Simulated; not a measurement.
A plane-wave DFT run (scalar-relativistic PAW potentials unless the input names others): input and command.

```yaml
crystal:
  lattice:
    - [0.0, 2.865603478, -2.865603478]
    - [-5.731206956, 0.0, 0.0]
    - [2.865603478, 2.865603478, 5.731206956]
  atoms:
    - { symbol: Al, position: [0.5, 0.75, 0.0], spin: 2.0 }
    - { symbol: Al, position: [0.1666666667, 0.4166666667, 0.3333333333] }
    - { symbol: Al, position: [0.8333333333, 0.0833333333, 0.6666666667] }
    - { symbol: As, position: [0.3333333333, 0.3333333333, 0.6666666667] }
    - { symbol: As, position: [0.0, 0.0, 0.0] }
    - { symbol: As, position: [0.6666666667, 0.6666666667, 0.3333333333] }
basis:
  ecutwfc: 420
kpoints:
  mp_grid: { grid: [10, 10, 10] }
hamiltonian:
  xc: pbe
scf:
  occupations: { method: gaussian, width: 0.1 }
  max_iter: 75
output:
  forces: true
  eigenvalues: true
  stress: true
```

```bash
dft run input.yaml --threads 1 --pin off --max-ram 2560MiB --backend cpu --events-out ev --progress --plain --runs-dir out
```

What will the program do with this input?

The program refuses it, because of a moment without spin polarisation (crystal.atoms[0].spin: not typed → 2.0). Without that key it is accepted.

Abridged log:
```
Error: inconsistent input (magnetization.spin_polarized): false but per-atom `spin:`, `per_species`, `initial_magnetization`, `magnetic_field`, or `spin_locking` is set
```